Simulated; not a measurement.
Molecular dynamics of Th₂NiC₂

Method: PBE, scalar-relativistic; collinear spin; PAW, 420 eV, Γ-centred 4×4×4 mesh, 0.05 eV Gaussian smearing; PAW files: the program's generated set soft_2.

The chain of runs began from a structure of the Materials Project database, expanded in volume; all values here are this work's own. Such entries can be computed or ordered models and not known phases.

A 1×1×2 supercell of the relaxed crystal (10 atoms) starts from its ideal positions with Maxwell–Boltzmann velocities for 600 K; NVT with a Langevin thermostat, time step 3.0 fs.

```xyz
10
Lattice="-1.886 1.886 6.150 1.886 -1.886 6.150 3.772 3.772 -12.300" Properties=species:S:1:pos:R:3 pbc="T T T"
C     1.886    1.886   -4.232
C     1.886    1.886    4.232
Ni    0.000    0.000    0.000
Th    1.886    1.886   -1.796
Th    1.886    1.886    1.796
C     3.772    3.772  -10.382
C     3.772    3.772   -1.918
Ni    1.886    1.886   -6.150
Th    3.772    3.772   -7.946
Th    3.772    3.772   -4.354
```

Starting moments (μB, in the order of the atoms): 0.0, 0.0, 0.05, 0.0, 0.0, 0.0, 0.0, 0.05, 0.0, 0.0.

Q: How do temperature, potential energy and pressure develop over the first steps?

A: Kinetic energy flows into the lattice: the temperature goes from 540 K to 262 K after 60 fs and is still falling, with the potential energy 48 meV/atom over the start. Starting from the bottom of their wells, the modes swing together and trade kinetic for potential energy, and the thermostat adds or takes energy besides: kinetic plus potential energy has changed by 12 meV/atom at the last step. On so few atoms its random kicks make the temperature jump from step to step. The run is far too short for thermal averages. The temperature counts 3N degrees of freedom, and the pressure holds the kinetic part.

```csv
t (fs),T (K),E_pot − E_pot(0) (meV/atom),P (GPa),rms shift (Å)
0.0,540,0.0,0.50,0.000
6.0,461,5.4,0.56,0.040
12.0,306,17.6,0.71,0.072
18.0,299,29.6,1.13,0.092
24.0,328,37.6,1.62,0.101
30.0,349,42.0,1.98,0.106
36.0,312,42.1,2.02,0.106
42.0,373,41.4,2.02,0.106
48.0,374,42.4,2.05,0.109
54.0,289,45.8,2.07,0.114
60.0,262,47.7,2.04,0.116
```

Q: At t = 39.0 fs the atoms stand as follows. Give the forces (eV/Å).
```xyz
10
Lattice="-1.886 1.886 6.150 1.886 -1.886 6.150 3.772 3.772 -12.300" Properties=species:S:1:pos:R:3 pbc="T T T"
C     1.881    1.801   -4.299
C     1.962    1.886    4.163
Ni   -0.054   -0.040    0.049
Th    1.836    1.872   -1.829
Th    1.886    1.900    1.852
C     3.813    3.688  -10.373
C     3.800    3.615   -1.860
Ni    1.824    1.937   -6.260
Th    3.847    3.757   -7.950
Th    3.838    3.860   -4.327
```

A: 
```tsv
atom	Fx	Fy	Fz
C1	0.02	0.63	0.01
C2	-0.37	0.11	0.32
Ni3	0.37	-0.15	-0.41
Th4	0.85	-0.08	0.57
Th5	0.32	0.15	-1.50
C6	-0.17	0.46	0.33
C7	-0.11	0.68	-0.40
Ni8	0.37	-0.28	1.05
Th9	-0.70	-0.18	0.45
Th10	-0.58	-1.35	-0.42
```

Cost: 6.1 min on 8 threads of Arm Neoverse V1 (shared host), peak memory 1.2 GiB.

No spin–orbit coupling, a notable omission for heavy elements. The starting moments died out; a magnetic state reached from other starts isn't excluded. The k-mesh is coarse, so small energy differences aren't converged.
